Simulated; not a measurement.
AlP (P6_3mc), an elastic constant from a strain scan

Computed with an electronic-structure code, DFT PBE, scalar-relativistic, plane waves, PAW. Cutoff 420 eV, Γ-centred 12×12×4 k-points, Gaussian smearing of 0.05 eV. No spin polarisation. Energies are free energies at this smearing, counted from the undisturbed cell; pressure is positive in compression.

Zero of the scan (relaxed at this level; this wurtzite form isn't the usual structure):

```
Al P
1.0
     3.88762    0.00000    0.00000
    -1.94381    3.36678    0.00000
     0.00000    0.00000    6.38084
Al P
2 2
Cartesian
  0.0000 2.2445 0.0003
  1.9438 1.1223 3.1907
  0.0000 2.2445 2.3925
  1.9438 1.1223 5.5829
```

The cell is strained by ε times the Voigt pattern (0, 0, 0, 1, 0, 0) (xx, yy, zz, yz, xz, xy; engineering shear) with fractional coordinates fixed. The cell holds 4 atoms in V0 = 83.52 Å³. The stress column is τ = (1/V0) dE/dε, got from the stress tensor σ (compression positive) at each point as −det(1 + εP) σ : P(1 + εP)⁻¹, with P the pattern as a tensor.

```
      ε  ΔE (meV/atom)  τ (GPa)
-0.0175          0.949   -0.832
-0.0150          0.698   -0.713
-0.0125          0.485   -0.594
-0.0100          0.311   -0.475
-0.0075          0.175   -0.357
-0.0050          0.078   -0.238
-0.0025          0.020   -0.119
 0.0000          0.000    0.000
 0.0025          0.020    0.119
 0.0050          0.078    0.238
 0.0075          0.175    0.357
 0.0100          0.311    0.475
 0.0125          0.485    0.594
 0.0150          0.698    0.713
 0.0175          0.949    0.832
 0.0200              ?        ?
```

Task: Which combination of elastic constants does this scan measure, and how large is it?

Result: For small ε, τ = τ0 + Kε with K = pᵀCp, which for this pattern is C44 in the Cartesian frame shown. The parabola through τ at ε = -0.0025, 0 and 0.0025 has slope K = 48 GPa at zero. The energies per cell, E = NΔE, of the wider pair ε = ±0.0175 give K = 2[E(ε₊)/ε₊ − E(ε₋)/ε₋]/[(ε₊ − ε₋)V0] = 48 GPa, in agreement. These are clamped-ion values.

Task: Predict the withheld row at ε = 0.0200 from the harmonic law, and compare.

Result: ΔE = V0(τ0 ε + Kε²/2)/N = 1.239 meV/atom and τ = 0.95 GPa. The calculation gives 1.240 meV/atom and 0.95 GPa, a miss of 0.01 meV/atom at most, so the harmonic law still holds here.

Forces appear on the atoms along this scan, and letting them relax would lower the energy and soften the response.

Cost: 9 runs of about 1.6 core-minutes in all, on Intel Xeon Platinum 8488C (Sapphire Rapids) (shared hosts).